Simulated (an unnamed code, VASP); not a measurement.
Given: the input of a run of VASP 6.6.1 on Mg3Si.

File INCAR:

```
  PREC = Accurate
  ENCUT = 520
  EDIFF = 1E-7
  ISMEAR = -1
  SIGMA = 0.05
  LREAL = False
  LASPH = True
  NELM = 60
  ALGO = Normal
  ISIF = 2
  LWAVE = False
  LCHARG = False
  GGA = PS
  NBANDS = 13
```

Contents of KPOINTS:

```
regular mesh
0
Gamma
  9 6 5
```

The input POSCAR:

```
Mg3Si
1.0
    3.1062621058      0.0000000000      0.0000000000
    0.0000000000      4.9020689080      0.0000000000
    0.0000000000      0.0000000000      5.1614612042
Si Mg
1 3
Direct
    0.5000000000      0.0000000000      0.1643670000
    0.5000000000      0.5000000000      0.8413820000
    0.0000000000      0.5000000000      0.3264760000
    0.0000000000      0.0000000000      0.6677750000
```

Potentials or basis: VASP PAW PBE potentials, release 64 (Si, Mg).

Command:

```bash
$ cat potpaw_PBE.64/Si/POTCAR potpaw_PBE.64/Mg/POTCAR > POTCAR
$ mpirun -np 1 vasp_std > vasp.out
```

Problem. Translate it to the unnamed code. Potentials there: unnamed-code PAW.

Solution. As run (the cutoff follows the program's own potentials):

Contents of input.yaml:

```yaml
crystal:
  lattice:
    - [3.1062621058, 0.0, 0.0]
    - [0.0, 4.902068908, 0.0]
    - [0.0, 0.0, 5.1614612042]
  atoms:
    - { symbol: Si, position: [0.5, 0.0, 0.164367] }
    - { symbol: Mg, position: [0.5, 0.5, 0.841382] }
    - { symbol: Mg, position: [0.0, 0.5, 0.326476] }
    - { symbol: Mg, position: [0.0, 0.0, 0.667775] }
hamiltonian:
  xc: pbesol
  pseudopotentials: { kind: paw }
kpoints:
  mp_grid: { grid: [9, 6, 5] }
scf:
  occupations: { method: fermi_dirac, width: 0.05 }
output:
  forces: true
  stress: true
  eigenvalues: true
```

Potentials or basis: unnamed-code PAW.

Command:

```sh
$ dft run input.yaml --threads 1 --pin off --max-ram 3584MiB --backend cpu --events-out ev --progress --plain --runs-dir out
```

Both were run:

|  | VASP | unnamed code | unnamed code less VASP |
| --- | --- | --- | --- |
| gap on the k mesh at the Fermi level (eV) | none | none | - |
| pressure (GPa) | -0.3 | -0.3 | +0.03 |
| largest component of the traceless stress (GPa) | 0.63 | 0.63 | -0.005 |
| rms of the force components (eV/Å) | 0.011 | 0.011 | +0.0002 |

Atom by atom the forces differ by 0.000 eV/Å (rms over components). A gap of «none» marks a metal or a gap that the smearing closes. The two sets of potentials don't hold the same shells in valence.

Caveats: the PAW data sets were made with another functional, which shifts forces and pressure a little (VASP); the PAW data sets come from PBE, with cores solved anew for the run's functional, which leaves a small shift of forces and pressure (unnamed code).

Run times:

- unnamed code: 4.8 s of wall time on 1 thread of an Intel Xeon at 2.3 GHz, started by `dft run input.yaml --threads 1 --pin off --max-ram 3584MiB --backend cpu --events-out ev --progress --plain --runs-dir out`.

Each time is that of a single run on a shared host, so it is rough. A run may also have computed things that aren't shown. The unnamed code was a development build.
